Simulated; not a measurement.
CF2 on a (100) slab of Si3N4 (P6_3/m (No. 176)), 10 planes, outer planes Si (top) and Si (bottom), its top face closed with OH (H on the anions), its bottom face closed with OH (H on the anions), 1 a cell of 44.4 Å², relaxed and still whole (its atoms last):

```yaml
crystal:
  lattice:
    - [5.82274, 0.00000, 0.00000]
    - [0.00000, 7.61868, 0.00000]
    - [0.00000, 0.00000, 28.78750]
  atoms:
    - { symbol: Si, position: [0.12554, 0.47095, 0.35836] }
    - { symbol: Si, position: [0.62554, 0.47095, 0.35836] }
    - { symbol: N, position: [0.37555, 0.00000, 0.37507] }
    - { symbol: N, position: [0.87555, 0.00000, 0.37507] }
    - { symbol: N, position: [0.37554, 0.36491, 0.37584] }
    - { symbol: N, position: [0.87554, 0.36491, 0.37584] }
    - { symbol: N, position: [0.12554, 0.67991, 0.38269] }
    - { symbol: N, position: [0.62554, 0.67991, 0.38269] }
    - { symbol: Si, position: [0.37554, 0.79014, 0.39825] }
    - { symbol: Si, position: [0.87554, 0.79014, 0.39825] }
    - { symbol: Si, position: [0.37554, 0.18080, 0.41157] }
    - { symbol: Si, position: [0.87554, 0.18080, 0.41157] }
    - { symbol: N, position: [0.12554, 0.18500, 0.44462] }
    - { symbol: N, position: [0.62554, 0.18500, 0.44462] }
    - { symbol: N, position: [0.36952, 0.80982, 0.45846] }
    - { symbol: N, position: [0.87072, 0.80953, 0.45849] }
    - { symbol: Si, position: [0.12092, 0.81684, 0.49188] }
    - { symbol: Si, position: [0.62071, 0.81795, 0.49143] }
    - { symbol: Si, position: [0.12416, 0.21034, 0.50479] }
    - { symbol: Si, position: [0.62402, 0.21080, 0.50488] }
    - { symbol: N, position: [0.37348, 0.32032, 0.52126] }
    - { symbol: N, position: [0.87456, 0.32082, 0.52119] }
    - { symbol: N, position: [0.12190, 0.63561, 0.52932] }
    - { symbol: N, position: [0.62098, 0.63609, 0.52793] }
    - { symbol: N, position: [0.12500, 0.00047, 0.52656] }
    - { symbol: N, position: [0.62532, 0.00080, 0.52644] }
    - { symbol: Si, position: [0.37350, 0.52954, 0.54519] }
    - { symbol: Si, position: [0.87086, 0.53048, 0.54453] }
    - { symbol: O, position: [0.11128, 0.48294, 0.30077] }
    - { symbol: O, position: [0.61189, 0.48309, 0.30079] }
    - { symbol: H, position: [0.26133, 0.49439, 0.28587] }
    - { symbol: H, position: [0.76228, 0.49406, 0.28598] }
    - { symbol: H, position: [0.48188, 0.01496, 0.34725] }
    - { symbol: H, position: [0.98174, 0.01493, 0.34723] }
    - { symbol: H, position: [0.06678, 0.98355, 0.55952] }
    - { symbol: H, position: [0.56575, 0.98297, 0.55927] }
    - { symbol: O, position: [0.40019, 0.51483, 0.60235] }
    - { symbol: O, position: [0.86119, 0.51701, 0.60267] }
    - { symbol: H, position: [0.28741, 0.43816, 0.61944] }
    - { symbol: H, position: [0.69722, 0.51306, 0.61261] }
    - { symbol: C, position: [0.05185, 0.31724, 0.64601] }
    - { symbol: F, position: [0.94869, 0.36241, 0.68488] }
    - { symbol: F, position: [0.94237, 0.17491, 0.63134] }
```

The calculation used DFT PBE+D3(BJ), scalar-relativistic, plane waves, PAW. Plane waves to 420 eV, a k mesh through Γ of 3×2×1 on the computed 43-atom cell and Gaussian smearing (0.05 eV); no spin polarisation. The cell repeats along c with a dipole correction in the vacuum.

It binds with 0.38 eV a molecule against the clean slab and the free molecule (no zero-point or thermal terms); its shortest contact is C–H 1.82 Å. Take first-order desorption with no barrier to adsorption, no reaction on the face and an assumed prefactor of 10^13 s⁻¹.

Q: How long does a molecule stay at 300 K?

A: τ = ν⁻¹·exp(E/k_BT) with k_BT = 0.0259 eV: E/k_BT = 14.7, so τ ≈ 2×10^-7 s. At about one hit a site a second (10⁻⁶ mbar) the coverage is near τ × 1 s⁻¹, so a layer needs roughly 4×10^0 mbar.

Q: Where does its peak lie in a desorption experiment heated at 1 K/s?

A: The peak obeys E/(k_B·T_p²) = (ν/β)·exp(−E/k_BT_p). Solving gives T_p ≈ 140 K (E/k_BT_p = 31.4). An error of 0.1 eV in E moves it by about 37 K, and larger molecules have larger prefactors, which lowers it.

Q: Is this physisorption or chemisorption?

A: The tightest contact, C–O 2.26 Å, is 1.59 times the sum of covalent radii, and deformation and lateral interaction add up to +0.16 eV; about 0.04 e cross the plane between them. It lies between the two: closer or more distorted than a van der Waals contact, longer than a covalent bond.

Wall times, where recorded: PBE+D3(BJ) single point (3 runs, 3 to 43 atoms), 1.7 to 15 s each on 4 threads; PBE+D3(BJ) cell relaxation (14 atoms), 19 s on 4 threads; PBE+D3(BJ) relaxation (4 runs, 3 to 43 atoms), 38 s to 11 min each on 1 to 4 threads. They ran on Intel Xeon 6975P-C (Granite Rapids) or Intel Xeon Platinum 8259CL (Skylake/Cascade Lake), where recorded. Launch command of the longest: `dft run input.yaml --threads 4 --pin off --max-ram 10240MiB --backend cpu --events-out ev --progress --plain --runs-dir out`. This isn't a like-for-like benchmark. Some hosts were shared with other jobs. The program was a development build.
